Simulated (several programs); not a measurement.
Many methods on one cell: CdCl2 (R-3m)

CdCl2 (started from an entry of an open crystallographic database), relaxed with r2SCAN+rVV10 in the unnamed code, was computed with several methods. It is trigonal, R-3m (No. 166); conventional cell a = 3.833 Å, c = 17.462 Å, 24.68 Å³ an atom. Cd is surrounded by 6 Cl at 2.64 Å; Cl is surrounded by 3 Cd at 2.64 Å. No spin polarisation and no zero-point or thermal motion.

Space group R-3m:H (No. 166). a = 3.833 Å, b = 3.833 Å, c = 17.462 Å, α = 90.00°, β = 90.00°, γ = 120.00°
```tsv
atom	site	symmetry	x	y	z
Cd	3a	-3m	0.0000	0.0000	0.0000
Cl	6c	3m	0.3333	0.6667	0.9178
```

Gaps and times are for a single point on this cell; volume and bulk modulus come from each method's own relaxation or energy curve at fixed shape, which is too stiff where a cell has free coordinates or axes. Times are rough, from shared hosts (Arm Neoverse V1; Intel Xeon Platinum 8488C), and each method has its own mesh and cell size. A double dagger marks a value from a curve with shape and coordinates held. PM6 (MOPAC), PM7 (MOPAC), GFN1-xTB (tblite), GFN2-xTB (tblite) treat a cluster of cells at its zone centre, which samples few k points: where these miss a band edge, the gap comes out too large for that reason alone. Gaps from k meshes are read at a limited set of points (mesh, symmetry points, PBE's band edges), so each method's own least gap may be somewhat smaller. xTB and the PM methods were fitted mostly to molecules, and can miss a solid's gap by electronvolts. Minimal bases can be far off for gaps. Times of the plane-wave ladder aren't listed, since it ran on unlike processors and cards. Curves at held shape can't give the bulk modulus of a layered or molecular crystal, so none is listed. GLLB-SC's gap includes the derivative discontinuity. d marks a direct gap, i an indirect one (no mark: not told apart), a dash a value that wasn't computed or didn't pass its checks.

| method | kind | gap (eV) | own volume (Å³/atom) | bulk modulus (GPa) | atoms computed | processor time |
| --- | --- | --- | --- | --- | --- | --- |
| PBE-D3(BJ) | semilocal | – | 25.12 | – | 3 | – |
| r2SCAN+rVV10 | semilocal | – | 24.68 | – | 3 | – |
| PBE-D4 | semilocal | – | 25.24 | – | 3 | – |
| light PBE (260 eV and a coarse mesh) | light plane-wave | 3.52 i | – | – | 3 | 1.2 s |
| GFN1-xTB (tblite) | tight binding | 3.00 | 23.18‡ | – | cluster | – |
| PBE | semilocal | 3.52 i | – | – | 3 | – |
| LDA | semilocal | 3.18 i | – | – | 3 | – |
| GFN2-xTB (tblite) | tight binding | 4.34 | 23.37‡ | – | cluster | – |
| PM6 (MOPAC) | semi-empirical | 3.38 | – | – | cluster | – |
| PBE/SZV (CP2K) | small basis | 3.40 i | – | – | 3 | – |
| PBE/single zeta (GPAW) | small basis | 3.42 i | – | – | 3 | – |
| PM7 (MOPAC) | semi-empirical | 7.58 | 22.75‡ | – | cluster | – |
| r2SCAN | semilocal | 4.16 i | – | – | 3 | – |
| PBE/DZVP (CP2K) | small basis | 3.46 i | 26.49‡ | – | 3 | – |
| PBE+SOC | semilocal | 3.51 i | – | – | 3 | – |
| GLLB-SC (GPAW) | model potential | 5.99 | – | – | 3 | – |
| PBE0 | hybrid | 5.64 i | – | – | 3 | – |
| HSE06 | hybrid | 4.92 i | – | – | 3 | – |
| DDH-PBE0 | hybrid | 5.97 i | – | – | 3 | – |
| HSE06+SOC | hybrid | 4.91 i | – | – | 3 | – |
| Hartree-Fock | exact exchange | 12.48 i | – | – | 3 | – |

Against HSE06 (4.92 eV) and with closed or daggered gaps left aside, the nearest gap at the points sampled is that of HSE06+SOC (-0.01 eV) and the farthest that of Hartree-Fock (+7.56 eV). HSE06 is only a yardstick of convenience: for gaps this wide it usually falls short of measured ones, so a larger value can be the better one.

Only the rows marked +SOC include spin-orbit coupling.
